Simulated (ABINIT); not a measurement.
The system is SiC (Moissanite 3C).

```
Si C
1.0
     0.00000    2.17900    2.17900
     2.17900    0.00000    2.17900
     2.17900    2.17900    0.00000
Si C
1 1
Direct
  0.00000 0.00000 0.00000
  0.75000 0.75000 0.75000
```

Base run:

| Quantity | Value |
| --- | --- |
| Program | ABINIT 10.8.3 (patched build) |
| Functional | revPBE |
| Potentials or basis | PseudoDojo NC SR PBE v0.4.1 standard |
| Cutoff | 1116 eV |
| k mesh | 10 × 10 × 10 |
| Occupations | fermi-dirac, width 0.05 eV |
| Spin | no spin polarisation |

Its results: band gap on the k mesh 1.40 eV, indirect (least direct gap 4.59 eV); pressure 3.9 GPa.

**Question.** The run is repeated on the same cell with these changes: functional from revPBE to SCAN; potentials or basis from PseudoDojo NC SR PBE v0.4.1 standard to JTH PAW PBE v2.0; cutoff from 1116 eV to 653 eV. What comes out?

**Answer.** Band gap on the k mesh 1.69 eV, indirect (least direct gap 5.03 eV); pressure 1.7 GPa.

Caveats: the potentials were made for another functional, which shifts forces and pressure (some runs); the PAW data sets were made with another functional, which shifts forces and pressure a little (some runs).

Wall time of the runs with 2 atoms in the input: revPBE band structure, 67 s; SCAN band structure, 3 min. They ran on one thread of Arm Neoverse V1. Launch command: `abinit run.abi > log 2>&1`. Each time covers all that its run computed. The hosts were shared with other jobs, which can slow a run.
